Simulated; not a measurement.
Runs of the program on SiO2. The structure is orthorhombic, space group Ima2 (No. 46). Conventional cell: a = 10.217 Å, b = 7.958 Å, c = 4.957 Å, α = 90.00°, β = 90.00°, γ = 90.00°. Around Si (site symmetry 1) lie 4 O at 1.61 to 1.62 Å. Around O (site symmetry 2) lie 2 Si at 1.61 Å. Around O (site symmetry m) lie 2 Si at 1.62 Å. O (site symmetry 1) is surrounded by 2 Si at 1.62 Å.

```csv
task,level,cell,k mesh,cutoff (eV),gap on the mesh (eV),pressure (GPa),relaxed volume (Å³/atom),largest force (eV/Å)
relaxation of cell and atoms,RPBE,relaxed,6 × 6 × 6,420,5.56,0.0,18.73,-
single point,PBE,as given,6 × 6 × 6,350,5.72,2.9,-,0.40
single point,PBE,as given,5 × 5 × 5,420,5.76,(a),-,0.41
relaxation of cell and atoms,r2SCAN+D3(BJ),relaxed,6 × 6 × 6,500,(b),0.0,17.57,0.01
```

Alike in all rows: potentials or basis built-in PAW; no spin polarisation; smearing fermi-dirac 0.05 eV.

Q: Fill in the values left out.

A: (a) 3.0; (b) 6.48.

Caveats: the plane-wave basis is chosen anew once the cell has moved, so the energies of steps on either side of that aren't comparable (some runs); the PAW data sets come from PBE, with cores solved anew for the run's functional, which leaves a small shift of forces and pressure (some runs); the volume moved by +12 % from the deposited cell, more than functionals usually miss (some runs); the pressure holds a Pulay correction of +4.8 GPa for the finite cutoff (some runs); the cutoff lies under the one recommended for these potentials (some runs); odd divisions of the mesh miss points on the zone boundary, where band edges often lie, so the gap on the mesh can be too wide (some runs); the dispersion damping was fitted for another functional or another form of the correction (some runs).

A k mesh can miss the band edges.

Wall time of the runs with 12 atoms in the input: PBE single point (2 runs), 6.6 to 7.4 s each; RPBE cell relaxation, 3 min; r2SCAN+D3(BJ) cell relaxation, 3.8 min. They ran on 4 threads of Arm Neoverse V2. Launch command: `dft run input.yaml --threads 4 --pin off --max-ram 11264MiB --backend cpu --events-out ev --progress --plain --runs-dir out`. This isn't a like-for-like benchmark. The hosts were shared, so the times are rough. The program was a development build.
